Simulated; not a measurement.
# CsBr: a single-point run

Aim: a sound single-point run of CsBr. The structure is shown as the input types it.

The COD entry's cell or inner coordinates are ideal or old and differ from later refinements, so a difference from it is no clean test against experiment.

Method: DFT, r2SCAN, PAW with the program's default frozen-core files, scalar-relativistic; levels and slopes on a fine mesh, independent-particle optical spectra.

1 further run of the same task is left out (it didn't finish).

## 1. The system as given

Symmetry: Pm-3m, No. 221, cubic system. Conventional cell: a = 4.323 Å, b = 4.323 Å, c = 4.323 Å, α = 90.00°, β = 90.00°, γ = 90.00°. Cs (site symmetry m-3m) has 8 Br at 3.74 Å as nearest neighbours. Br (site symmetry m-3m) is surrounded by 8 Cs at 3.74 Å.

Coordinates:

```xyz
2
Lattice="4.3226 0.0000 0.0000 0.0000 4.3226 0.0000 0.0000 0.0000 4.3226" Properties=species:S:1:pos:R:3 pbc="T T T"
Cs    0.0000    0.0000    0.0000
Br    2.1613    2.1613    2.1613
```

## 2. Running it

input.yaml reads:

```yaml
crystal:
  lattice:
    - [4.32259209186, 0.0, 0.0]
    - [0.0, 4.32259209186, 0.0]
    - [0.0, 0.0, 4.32259209186]
  atoms:
    - { symbol: Cs, position: [0.0, 0.0, 0.0] }
    - { symbol: Br, position: [0.5, 0.5, 0.5] }
kpoints:
  mp_grid: { grid: [1, 1, 1] }
scf:
  occupations: { method: fixed }
  max_iter: 80
hamiltonian:
  xc: r2scan
  pseudopotentials: { kind: paw }
output:
  forces: true
  stress: true
  eigenvalues: true
  eigenstates:
    nscf_kmesh: { grid: [10, 10, 10] }
    de_dk: true
    e_range: [-9, 15.19308326231]
  optics:
    e_range: [0, 30]
    de: 0.2
    sigma: 0.2
    bands: { spectra_wanted_up_to: 30 }
    nscf_kmesh: { grid: [10, 10, 10] }
checkpoint:
  write: ck
  write_wavefunctions: false
```

On the command line:

```
$ dft run input.yaml --threads 1 --pin off --max-ram 3072MiB --backend cpu --events-out ev --progress --plain --runs-dir out
```

Output:

```text
Engine: dft
Pseudopotentials: kind: paw
Pseudopotential: Cs, paw, valence charge 9, recommended cutoff 500 eV (meta_gga), Cs.paw
Pseudopotential: Br, paw, valence charge 7, recommended cutoff 500 eV (meta_gga), Br.paw
Functional definition: r2SCAN
  parameter k0 = 0.174
  parameter k1 = 0.065
  parameter a1 = 4.9479
  exchange = r2scan_x(k0 = k0, k1 = k1, a1 = a1)
  correlation = r2scan_c
Crystal: 2 atoms, lattice volume = 80.767 Å³
Basis set: ecut = 500 eV, 2103 PW (Γ), exchange–correlation on 128×128×128 points (64 copies of the dense FFT grid, shifted against one another)
Bands: 12, of which v1, the nominal top of the filled ones, is band 8 counted from 1 (7 counted from 0)
Symmetry: 48 space group operations
Space group: Pm-3m (ITA 221), of the structure as read, at distance tolerance 4.3e-5 Å
k-points: 1
Non-local potential: Cs, projectors of the file, l = 0: 3, l = 1: 2, l = 2: 2, l = 3: 2
Non-local potential: Br, projectors of the file, l = 0: 2, l = 1: 2, l = 2: 2
PAW form: soft (Blöchl's): semilocal exchange-correlation on the pseudo side does not see the compensation charge
PAW frozen core: Cs, regenerated for the run's functional (the file was generated under x = pbe(κ = 0.804, μ = 0.2195149727645171), c = pbe(β = 0.06672455060314922))
PAW frozen core: Br, regenerated for the run's functional (the file was generated under x = pbe(κ = 0.804, μ = 0.2195149727645171), c = pbe(β = 0.06672455060314922))
PAW one-centre angular grid: Cs, 302 points (default); XC on 160 Gauss nodes
PAW one-centre angular grid: Br, 302 points (default); XC on 160 Gauss nodes
Initial density: superposition of atomic densities (neutral atoms: chi_scale 0, normalization atom), corrected by the library's trained network
Initial wavefunctions: pseudopotential atomic-orbital guess
Functional: x = r2scan, c = r2scan; τ floored in thin density (d = 2e-4 eV/Å³)
SCF iter   1: F=—  HF=-8478.904860 eV  |F-HF|=—  |Δ(HF+E_count)|=         —  Δρ=1.82e-2  dr2=5.54e-1  dr2_τ=3.58e-2  ethr=1.77e-3  ⟨swp⟩=5.0  Hψ=63  notcnv=0  defer=1
preconditioner: auto → Resta (q_TF=auto, 2.083 Å⁻¹)  ε∞=2.9  [insulator: Δε(μ)=5.290 eV  Ē_g=11.132 eV  n_scr=18 (ndim 8)  ℏωp=15.5 eV  f_vac=0.000  ε∞_Penn≈2.9]
SCF iter   2: F=—  HF=-8478.803726 eV  |F-HF|=—  |Δ(HF+E_count)|=   1.01e-1  Δρ=8.55e-3  dr2=1.26e-1  dr2_τ=2.20e-3  ethr=1.77e-3  ⟨swp⟩=2.0  Hψ=26  notcnv=0  defer=1
SCF iter   3: F=—  HF=-8478.819403 eV  |F-HF|=—  |Δ(HF+E_count)|=   1.57e-2  Δρ=2.21e-3  dr2=4.79e-3  dr2_τ=1.53e-4  ethr=7.88e-4  ⟨swp⟩=2.0  Hψ=18  notcnv=0  defer=1
SCF iter   4: F=—  HF=-8478.826974 eV  |F-HF|=—  |Δ(HF+E_count)|=   7.57e-3  Δρ=3.20e-4  dr2=8.74e-5  dr2_τ=6.46e-6  ethr=2.99e-5  ⟨swp⟩=3.0  Hψ=33  notcnv=0  defer=1
SCF iter   5: F=—  HF=-8478.827067 eV  |F-HF|=—  |Δ(HF+E_count)|=   9.29e-5  Δρ=3.67e-5  dr2=7.27e-7  dr2_τ=1.83e-7  ethr=5.46e-7  ⟨swp⟩=2.0  Hψ=23  notcnv=0  defer=1
SCF iter   6: F=—  HF=-8478.827066 eV  |F-HF|=—  |Δ(HF+E_count)|=   1.46e-6  Δρ=5.40e-6  dr2=2.09e-8  dr2_τ=2.37e-9  ethr=4.54e-9  ⟨swp⟩=2.0  Hψ=20  notcnv=0  defer=1
SCF iter   7: F=—  HF=-8478.827066 eV  |F-HF|=—  |Δ(HF+E_count)|=   7.97e-8  Δρ=7.77e-7  dr2=5.80e-10  dr2_τ=1.55e-10  ethr=1.31e-10  ⟨swp⟩=2.0  Hψ=20  notcnv=0  defer=1
SCF iter   8: F=—  HF=-8478.827066 eV  |F-HF|=—  |Δ(HF+E_count)|=  5.15e-10  Δρ=1.55e-7  dr2=1.25e-11  dr2_τ=2.61e-12  ethr=3.63e-12  ⟨swp⟩=2.0  Hψ=20  notcnv=0  defer=1
SCF iter   9: F=-8478.827066 eV  HF=-8478.827066 eV  |F-HF|=1.82e-12  |Δ(HF+E_count)|=  4.55e-11  Δρ=2.09e-8  dr2=3.63e-13  dr2_τ=6.97e-14  ethr=1.00e-12  ⟨swp⟩=12.0  Hψ=81  notcnv=0
SCF 1 converged in 9 iterations: F = -8478.827066 eV  dr2 = 3.63e-13
NSCF: frozen V_eff on 56 k-points
Optics k sum: 0 of 56 k-points
[...]
NSCF: frozen V_eff on 56 k-points
output.optics: what the bands over the 62 summed would add to eps1, eps2 and the energy-loss function is held between a lower and an upper bound (4 Lanczos steps). eps1, eps2 and their loss function (loss_summed_bands) are given on every row as the summed bands alone make them. Along an axis, on a row where the two bounds hold the loss function to about 1 % of the greater of itself and 0.5 % of |1/eps|, its cell (loss_completed) is given, with the completed eps1 and eps2 that it is formed of (a cell that is left empty reads nan in the table and null in the record). The two bounds hold it so along every axis on all 151 rows up to 30.000 eV. The run works to bound the rows up to 30.000 eV and no higher ones: a peak of the loss function over that energy may be left empty with no warning. To have the run work for it, set output.optics.bands.spectra_wanted_up_to to a higher energy. perfect_screening_sum, loss_f_sum_n_eff and, beside carriers, perfect_screening_limit are those of loss_summed_bands: over the bounded function the two sums would run over rows that are not all bounded, and lack what the bands left out lay past the top of the energy grid. Bounded is said of the bands left out alone, which are those that the basis at basis.ecutwfc holds: it says nothing of that cutoff, of the k-point mesh, of what the sum inside its cells errs by (eps2_relative_error), of the factors of all_electron_strengths, nor of how far the SCF is converged. The bands left out are taken at the k-points, and what their mean over the points' cells stands off that by is in neither bound: the run's estimate of it, which the test of a row counts in, is 0.00 % of |eps| at the most among the values given; where the mean stood off by over 0.5 % the points' spread read 0.1 to 3 times that
SCF converged after 9 iterations
Free energy (F): -8478.827066 eV
Harris-Foulkes:  -8478.827066 eV  (|F-HF|=1.82e-12)
Internal energy: -8478.827066 eV  (E = F + TS)
E sigma→0 (E₀):  -8478.827066 eV
Fermi energy:    3.347798 eV
--- Per-component energies (eV) ---
  E_band       = -56.926271
  E_kinetic    = 291.006983
  E_local      = -438.206282  (includes V_loc(G=0)·N_el)
  E_nonlocal   = 99.549588
  E_hartree    = 133.946886
  E_xc         = -419.524421
  E_vxc        = -260.754099  (∫ρ·V_xc dr)
  E_paw        = -7362.826060  (= ΣΔE_a)
  E_vpaw       = -29.521157  (= ΣTr[D̂ρ^β])
  E_aug_tail   = -0.000001  (compensation charges beyond the density's cutoff)
  E_vtau       = 13.104935  (kinetic-family band-sum trace: ∫τ·v_τ [+ j·A + Jᵃ·Aᵃ] dr)
  E_ewald      = -782.665444
  E_core_change = -0.108314  (= ΣΔE_core)
  E_smearing   = -0.000000  (= −TS)
  E_closure    = 0.000000  (closes the sum)
  Σ components = -8478.827066   (vs F -8478.827066, Δ=0.00e0)
--- Forces (eV/Å), atoms counted from 1 ---
  atom   1  Cs    -0.00000000     0.00000000     0.00000000
  atom   2  Br     0.00000000    -0.00000000     0.00000000
  max |Σ_I F_I| component: 1.37e-25 eV/Å
--- Stress (GPa, compression-positive) ---
       16.295784      -0.000000       0.000000
       -0.000000      16.295784       0.000000
        0.000000       0.000000      16.295784
  P = ⅓ Tr σ = 16.2958 GPa (162.958 kbar)
--- Band table (eV) ---
  k-point 0: bands = ["-17.6067", "-9.1641", "-3.9119", "-3.9119", "-3.9119", "3.3478", "3.3478", "3.3478", "8.1890", "8.2732", "8.2732", "12.4243"]
--- Fermi surface from the table of eigenstates not read: on its mesh, or on one of the eight of every second point, the electrons fill whole bands (an insulator's do; a metal wants a denser output.eigenstates.nscf_kmesh) ---
```

Wall time 42 s (1 thread of Intel Xeon 6975P-C (Granite Rapids), shared host); peak memory 1.1 GiB.

## 3. Can this be trusted?

The program finished normally. It gives a pressure of 16 GPa, which is large; a structure far from rest gives such values too, whatever the setting.

Look at the input: kpoints.mp_grid.grid is [1, 1, 1]. One k-point can't sample the Brillouin zone of so small a cell.

Run again and compare: set kpoints.mp_grid.grid to [6, 6, 6].

## 4. Second run, to compare

Other changes include scf.max_iter.

input.yaml, as its differences from that of step 2:

```diff
@@ -9,6 +9,5 @@
 kpoints:
-  mp_grid: { grid: [1, 1, 1] }
+  mp_grid: { grid: [6, 6, 6] }
 scf:
   occupations: { method: fixed }
-  max_iter: 80
 hamiltonian:
```

On the command line:

```
$ dft run input.yaml --threads 1 --pin off --max-ram 3072MiB --backend cpu --events-out ev --progress --plain --runs-dir out
```

From the output:

```text
[...]
Basis set: ecut = 500 eV, 2103 PW (Γ), exchange–correlation on 128×128×128 points (64 copies of the dense FFT grid, shifted against one another)
[...]
k-points: 20 of 216
[...]
SCF iter   1: F=—  HF=-8482.823162 eV  |F-HF|=—  |Δ(HF+E_count)|=         —  Δρ=2.65e-3  dr2=9.11e-3  dr2_τ=2.32e-3  ethr=1.77e-3  ⟨swp⟩=6.4  Hψ=1411  notcnv=0  defer=35
preconditioner: auto → Resta (q_TF=auto, 2.083 Å⁻¹)  ε∞=2.5  [insulator: Δε(μ)=5.290 eV  Ē_g=12.499 eV  n_scr=18 (ndim 8)  ℏωp=15.5 eV  f_vac=0.000  ε∞_Penn≈2.5]
SCF iter   2: F=—  HF=-8482.837275 eV  |F-HF|=—  |Δ(HF+E_count)|=   1.41e-2  Δρ=1.23e-3  dr2=1.90e-3  dr2_τ=9.48e-5  ethr=5.69e-5  ⟨swp⟩=2.9  Hψ=618  notcnv=0  defer=36
[...]
SCF iter   7: F=—  HF=-8482.836681 eV  |F-HF|=—  |Δ(HF+E_count)|=  6.55e-10  Δρ=3.20e-7  dr2=7.60e-11  dr2_τ=6.79e-12  ethr=2.65e-11  ⟨swp⟩=2.0  Hψ=377  notcnv=0  defer=6
SCF iter   8: F=-8482.836681 eV  HF=-8482.836681 eV  |F-HF|=1.82e-12  |Δ(HF+E_count)|=  1.82e-10  Δρ=5.94e-8  dr2=2.15e-12  dr2_τ=1.05e-12  ethr=1.00e-12  ⟨swp⟩=9.7  Hψ=1759  notcnv=0
[...]
SCF converged after 8 iterations
Free energy (F): -8482.836681 eV
[...]
E sigma→0 (E₀):  -8482.836681 eV
Fermi energy:    2.524435 eV
[...]
  P = ⅓ Tr σ = 0.0120 GPa (0.120 kbar)
[...]
```

It took 43 s on 1 thread of Intel Xeon 6975P-C (Granite Rapids), shared host; peak memory 1.1 GiB.

| run | ending | energy change | pressure (GPa) | gap (eV) | force (eV/Å) | cycles | time |
| --- | --- | --- | --- | --- | --- | --- | --- |
| first try | converged | +2.00 eV/atom | 16.3 | 4.84 | 0.00 | 9 | 42 s |
| second try | converged | 0 | 0.0 | 5.19 | 0.00 | - | 43 s |

## 5. Outcome

```
                           quantity                    value
                          first try  converged, 9 SCF cycles
                 fault in the input              one k-point
                         second try  converged, 8 SCF cycles
energy (zero set by the potentials)            -8482.8367 eV
                           pressure                 0.01 GPa
                    gap on the mesh                  5.19 eV
                      largest force               0.000 eV/Å
```

In words: Both runs converge, but the first lies +2.00 eV/atom from the second; on mending, the pressure goes from 16.3 to 0.0 GPa, the gap on the mesh goes from 4.84 to 5.19 eV. The second, on usual settings, is the one to trust of the two, though its own convergence isn't tested here. The gap of the reference lacks spin-orbit coupling, though the cell holds Cs.

The gaps are Kohn-Sham values of a semilocal functional, not quasiparticle or optical gaps. Such gaps usually fall short of the measured ones.
